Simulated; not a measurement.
**A point defect in WS₂**

The calculation used an electronic-structure code, DFT PBE, scalar-relativistic, plane waves, PAW. Run with 420 eV cutoff, 2×2×2 k-mesh, shifted by half a step, Gaussian smearing of 0.01 eV, collinear spin.

Host crystal, relaxed:

```
W S
1.0
     1.59387    0.92022    7.47444
    -1.59387    0.92022    7.47444
     0.00000   -1.84045    7.47444
W S
1 2
Cartesian
  0.0000 0.0000 0.0152
  0.0000 0.0000 9.0607
  0.0000 0.0000 5.9186
```

Supercell of 48 atoms, rows in host cell vectors: -1 3 -1; -1 -1 3; 3 -1 -1. Atoms relax at the host's cell, keeping the symmetry that the supercell leaves at the site. The cell is small, so energies carry finite-size errors of tenths of an eV. The host's Kohn–Sham gap is 1.64 eV. Atoms are taken from and returned to the elements' standard states.

Spin-orbit coupling is left out, which matters for the bands and energies of heavy elements.

The defect is a foreign atom on a W site at (0.001, 0.001, 0.001) of the host cell.

```tsv
charge	E_f at the valence band top (eV)	moment (μB)	largest move (Å)	atoms near the site
0	3.10	2.00	0.10	3 S at 2.26 Å, 3 S at 2.45 Å
```

**Question.** Which element is it? Judge by the nearest distance in charge 0 and covalent radii.
A. Fe
B. Ca
C. B
D. Rb
E. Cs

**Answer.** A. The nearest neighbour is S at 2.26 Å, and the summed covalent radii with S are 1.89 Å for B, 2.81 Å for Ca, 3.49 Å for Cs, 2.37 Å for Fe, 3.25 Å for Rb, so Fe fits best. Bonds can miss such sums by a tenth of an ångström or more.

Cost: 4 of the runs behind this took 3.5 to 25 s of wall time each, on 1 to 10 threads of Intel Xeon Platinum 8259CL (Skylake/Cascade Lake) or Intel Xeon Platinum 8559C (Emerald Rapids), where recorded. Of these: PBE single point, 14 s on 4 threads. Launch command of the longest: `dft run input.yaml --threads 10 --pin off --max-ram 40960MiB --backend cpu --events-out ev --progress --plain --runs-dir out`. Some machines were shared, and the program was a development build.
